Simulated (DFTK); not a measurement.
# BaO (Fm-3m) in DFTK: notebook

The runs below take BaO through band structure, equation of state, with PBE, r2SCAN, LDA.

Program: DFTK 0.8.2. These are calculated values, not measurements. Logs are shortened: lines on timing, memory, paths and dates and some standing lists are left out, and cuts for length are marked.

## 1. The structure

It takes space group Fm-3m (No. 225, cubic). Conventional cell: a = 5.500 Å, b = 5.500 Å, c = 5.500 Å, α = 90.00°, β = 90.00°, γ = 90.00°. Ba (site symmetry m-3m) has 6 O at 2.75 Å as nearest neighbours. O (site symmetry m-3m) has 6 Ba at 2.75 Å as nearest neighbours.

## 2. Band structure, PBE

The input, run.jl:

```julia
using DFTK
using PseudoPotentialData
using Unitful, UnitfulAtomic
using LinearAlgebra, Printf
include("save.jl")
disable_threading()

lines = readlines("BaO.cif")
tag(name) = parse(Float64, split(only(filter(startswith(name), lines)))[2])
a, b, c = tag.(["_cell_length_a", "_cell_length_b", "_cell_length_c"])
α, β, γ = deg2rad.(tag.(["_cell_angle_alpha", "_cell_angle_beta", "_cell_angle_gamma"]))
cx, cy  = cos(β), (cos(α) - cos(β) * cos(γ)) / sin(γ)
lattice = austrip(1u"Å") * [a b*cos(γ) c*cx; 0 b*sin(γ) c*cy; 0 0 c*sqrt(1 - cx^2 - cy^2)]
sites     = split.(lines[findlast(startswith("_atom_site_"), lines)+1:end])
symbols   = [Symbol(s[2]) for s in sites]
positions = [parse.(Float64, s[5:7]) for s in sites]
pseudopotentials = Dict(:Ba => "Ba.upf", :O => "O.upf")
elements = Dict(s => ElementPsp(s, pseudopotentials; rcut=10.0) for s in unique(symbols))
atoms    = [elements[s] for s in symbols]

build_model(lattice, positions; symmetries=true) =
    model_DFT(lattice, atoms, positions;
              functionals=PBE(),
              temperature=austrip(0.05u"eV"),
              smearing=Smearing.FermiDirac(),
              symmetries)
Ecut  = 35.0  # hartree
kgrid = [8, 8, 8]
tol   = 1e-6
to_GPa = ustrip(uconvert(u"GPa", 1u"hartree/bohr^3"))

model = build_model(lattice, positions)
basis = PlaneWaveBasis(model; Ecut, kgrid)
display(basis)
scfres = self_consistent_field(basis;
                               tol,
                               nbandsalg=AdaptiveBands(model; n_bands_converge=13))
display(scfres.energies)
@printf "Fermi level: %.6f eV\n" ustrip(auconvert(u"eV", something(scfres.εF, NaN)))
forces = compute_forces_cart(scfres)
println("Forces (eV/Å)")
for (s, f) in zip(symbols, forces)
    @printf "%-3s %12.6f %12.6f %12.6f\n" s ustrip.(auconvert.(u"eV/Å", f))...
end
stress = compute_stresses_cart(scfres)
println("Stress (GPa)")
display(round.(stress * to_GPa; digits=4))
println("Levels at the first k-point (eV): ", round.(ustrip.(auconvert.(u"eV", scfres.eigenvalues[1][1:scfres.n_bands_converge])); digits=4))
save_scf!(scfres; forces, stress)

points = Dict("G" => [0.0, 0.0, 0.0], "K" => [0.375, 0.375, 0.75], "L" => [0.5, 0.5, 0.5], "U" => [0.625, 0.25, 0.625], "W" => [0.5, 0.25, 0.75], "X" => [0.5, 0.0, 0.5])
segments = [("G", "X", 7), ("X", "W", 4), ("W", "K", 3), ("K", "G", 7), ("G", "L", 6), ("L", "U", 4), ("U", "W", 3), ("W", "L", 5), ("L", "K", 4), ("U", "X", 3)]
kcoords = vcat([[points[a] + t * (points[b] - points[a]) for t in range(0, 1, n)] for (a, b, n) in segments]...)
bands = compute_bands(scfres, ExplicitKpoints(kcoords); n_bands=15, tol=1e-5)
for (k, ε) in zip(bands.basis.kpoints, bands.eigenvalues)
    @printf "%d %8.4f %8.4f %8.4f " k.spin k.coordinate...
    println(join([@sprintf("%9.4f", e) for e in ustrip.(auconvert.(u"eV", ε .- scfres.εF))]))
end
results["band_energies"] = rows(bands.eigenvalues); results["band_kpoints"] = rows(kcoords)
```

The input, BaO.cif:

```cif
data_BaO
_cell_length_a 3.88908730
_cell_length_b 3.88908730
_cell_length_c 3.88908730
_cell_angle_alpha 60.00000000
_cell_angle_beta 60.00000000
_cell_angle_gamma 60.00000000
_space_group_name_H-M_alt 'P1'
_space_group_name_Hall 'P 1'
_space_group_IT_number 1
loop_
_space_group_symop_operation_xyz
'x,y,z'
loop_
_atom_site_label
_atom_site_type_symbol
_atom_site_symmetry_multiplicity
_atom_site_Wyckoff_symbol
_atom_site_fract_x
_atom_site_fract_y
_atom_site_fract_z
_atom_site_occupancy
Ba1 Ba 1 a 0.0000000000 0.0000000000 0.0000000000 1
O1 O 1 a 0.5000000000 0.5000000000 0.5000000000 1
```

Potentials or basis: SG15 1.2 (PBE).

Launch:

```sh
$ julia --threads=1 run.jl  # save.jl only writes the numbers to a file and isn't shown; printed stress counts tension as positive; times include loading and compiling
```

Output:

```text
PlaneWaveBasis discretization:

    Ecut                 : 35.0 Ha
    fft_size             : (45, 45, 45), 91125 total points
    kgrid                : MonkhorstPack([8, 8, 8])
    num.   red. kpoints  : 512
    num. irred. kpoints  : 29

    Discretized Model(gga_x_pbe+gga_c_pbe, 3D):
        lattice (in Bohr)    : [7.34931   , 3.67465   , 3.67465   ]
                               [0         , 6.36469   , 2.12156   ]
                               [0         , 0         , 6.00069   ]
        unit cell volume     : 280.69 Bohr³

        atoms                : BaO
        atom potentials      : ElementPsp(:Ba, "Ba.upf")
                               ElementPsp(:O, "O.upf")

        num. electrons       : 16
        spin polarization    : none
        temperature          : 0.0018375 Ha
        smearing             : DFTK.Smearing.FermiDirac()

        terms                : Kinetic()
                               AtomicLocal()
                               AtomicNonlocal()
                               Ewald(nothing)
                               PspCorrection()
                               Hartree()
                               Xc(gga_x_pbe, gga_c_pbe)
                               Entropy()
n     Energy            log10(ΔE)   log10(Δρ)   Diag   Δtime
---   ---------------   ---------   ---------   ----   ------
  1   -41.65695160906                   -0.58    9.0    7.81s
  2   -41.81121655623       -0.81       -1.08    5.0    5.41s
  3   -41.81654780755       -2.27       -1.32    6.4    6.19s
  4   -41.81801412397       -2.83       -1.79    2.0    3.68s
  5   -41.81808338948       -4.16       -2.09    1.3    3.27s
  6   -41.81809639702       -4.89       -2.78    3.5    4.13s
  7   -41.81809967451       -5.48       -3.16    6.1    6.63s
  8   -41.81809982069       -6.84       -3.93    3.0    3.43s
  9   -41.81809983970       -7.72       -4.59    7.7    7.24s
 10   -41.81809984055       -9.07       -5.22    6.9    6.81s
 11   -41.81809984058      -10.43       -5.62    6.5    6.34s
 12   -41.81809984059      -11.23       -6.73    3.9    5.02s
Energy breakdown (in Ha):
    Kinetic             17.3584428
    AtomicLocal         -26.9584831
    AtomicNonlocal      1.8409826
    Ewald               -36.2875665
    PspCorrection       2.2376312
    Hartree             7.2870450
    Xc                  -7.2961518
    Entropy             -0.0000000

    total               -41.818099840589
Fermi level: 5.990134 eV
Forces (eV/Å)
Ba     -0.000000     0.000000     0.000000
O       0.000000     0.000000     0.000000
Stress (GPa)
3×3 StaticArraysCore.SMatrix{3, 3, Float64, 9} with indices SOneTo(3)×SOneTo(3):
 -1.2957  -0.0      0.0
  0.0     -1.2957  -0.0
  0.0      0.0     -1.2957
Levels at the first k-point (eV): [-20.8087, -10.0549, -5.2907, -5.2907, -5.2907, 4.4914, 4.4914, 4.4914, 8.701, 9.7409, 9.7409, 9.7409, 12.0601]
1   0.0000   0.0000   0.0000  -26.7988 -16.0451 -11.2808 -11.2808 -11.2808  -1.4987  -1.4987  -1.4987   2.7108   3.7507   3.7507   3.7507   6.0700   6.0700   6.4908
1   0.0833   0.0000   0.0833  -26.7749 -16.1105 -11.3252 -11.3252 -11.2506  -1.8551  -1.5052  -1.5052   3.0685   3.3676   4.0244   4.0244   6.1490   6.4486   6.9260
1   0.1667   0.0000   0.1667  -26.7093 -16.2501 -11.4444 -11.4444 -11.2818  -2.3682  -1.4998  -1.4998   2.6430   3.7268   4.7783   4.7783   6.3805   7.3539   7.7583
1   0.2500   0.0000   0.2500  -26.6198 -16.3582 -11.6025 -11.6025 -11.5731  -2.4194  -1.4512  -1.4512   1.9562   4.3788   5.8518   5.8518   6.7461   7.8783   8.5090
1   0.3333   0.0000   0.3333  -26.5303 -16.3679 -12.1070 -11.7553 -11.7553  -1.9465  -1.3643  -1.3643   1.4278   4.9366   7.0388   7.0388   7.2124   7.6054   9.0149
1   0.4167   0.0000   0.4167  -26.4651 -16.2967 -12.6319 -11.8641 -11.8641  -1.2995  -1.2800  -1.2800   1.0998   5.1620   7.4422   7.7205   8.1072   8.1072   8.8532
[... 38 lines left out ...]
1   0.5625   0.1250   0.5625  -26.4400 -16.3133 -12.7903 -11.8689 -11.8571  -1.4838  -1.4153  -1.0318   1.3732   5.4511   6.6625   8.0501   8.1567   8.6773   8.9745
1   0.5000   0.0000   0.5000  -26.4413 -16.2479 -12.8538 -11.9033 -11.9033  -1.2448  -1.2448  -0.9889   0.9889   5.1259   7.5106   8.0647   8.5657   8.8173   8.8173
```

Run time: 2.9 min. Hardware: 1 thread of Intel Xeon Platinum 8488C (Sapphire Rapids), shared host; peak memory 1.7 GiB.

Results:

```
Free energy             : -1137.9285 eV
Band gap on the k mesh  : 1.98 eV, direct
Band gap along the path : 1.98 eV, direct
```

Levels at the corners of the path, in eV from the valence-band top:
```csv
point,band 5,band 6,band 7,band 8,band 9,band 10,band 11,band 12
Γ,-10.29,-0.51,-0.51,-0.51,3.70,4.74,4.74,4.74
X,-10.91,-0.26,-0.26,0.00,1.98,6.11,8.50,9.05
W,-10.37,-1.43,-0.23,-0.23,4.53,4.53,6.99,9.37
K,-10.74,-1.00,-0.83,-0.16,3.38,6.43,7.15,8.21
Γ,-10.29,-0.51,-0.51,-0.51,3.70,4.74,4.74,4.74
L,-10.42,-2.06,-1.57,-1.57,4.99,7.27,7.27,7.44
U,-10.74,-1.00,-0.83,-0.16,3.38,6.43,7.15,8.21
W,-10.37,-1.43,-0.23,-0.23,4.53,4.53,6.99,9.37
L,-10.42,-2.06,-1.57,-1.57,4.99,7.27,7.27,7.44
K,-10.74,-1.00,-0.83,-0.16,3.38,6.43,7.15,8.21
U,-10.74,-1.00,-0.83,-0.16,3.38,6.43,7.15,8.21
X,-10.91,-0.26,-0.26,0.00,1.98,6.11,8.50,9.05
```

Caveat: the cutoff is short for these potentials, so energies and forces aren't converged, fitted volumes are rough and the log's stress (off by 3 to 10 GPa or more in trials) isn't used; spin-orbit coupling is left out, which moves the levels of the heavy elements.

(Continued in part 2 of 2.)
